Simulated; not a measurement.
## CsO2: the effect of functional

The system is CsO2.

```xyz
3
Lattice="-2.2385 2.2385 3.6750 2.2385 -2.2385 3.6750 2.2385 2.2385 -3.6750" Properties=species:S:1:pos:R:3 pbc="T T T"
Cs    0.0000    0.0000    0.0000
O     0.0000    0.0000    4.2711
O     0.0000    0.0000    3.0789
```

Alike in all runs:

- Program: an electronic-structure code
- Task: band structure
- Potentials or basis: built-in PAW
- k mesh: 8 × 8 × 8
- Occupations: fermi-dirac, width 0.05 eV
- Spin: no spin polarisation

```tsv
functional	cutoff	pressure (GPa)	largest force (eV/Å)
LDA	420 eV (not typed: the program's choice for these potentials)	3.0	7.80
PBEsol	420 eV (not typed: the program's choice for these potentials)	?	?
RPBE	420 eV (not typed: the program's choice for these potentials)	9.7	9.72
revPBE	420 eV (not typed: the program's choice for these potentials)	9.2	9.60
BLYP	420 eV (not typed: the program's choice for these potentials)	8.7	9.64
r2SCAN	500 eV (not typed: the program's choice for these potentials)	6.1	8.92
```

Task: What does the run with functional PBEsol give?

Result: Pressure 5.4 GPa; largest force 8.61 eV/Å.

Caveats: an odd number of electrons without spin polarisation forces a metal; a magnetic or distorted state may lie lower; the PAW data sets come from PBE, with cores solved anew for the run's functional, which leaves a small shift of forces and pressure.

Runs at the PBE level aren't shown here.

Wall time of the runs with 3 atoms in the input: PBEsol band structure, 4.4 s; LDA band structure, 4.5 s; revPBE band structure, 4.7 s; RPBE band structure, 5.5 s; BLYP band structure, 5.8 s; r2SCAN band structure, 10 s. They ran on 2 threads of Arm Neoverse V2. The times give a sense of scale, and aren't a controlled comparison. The hosts were shared with other jobs. The program was a development build.
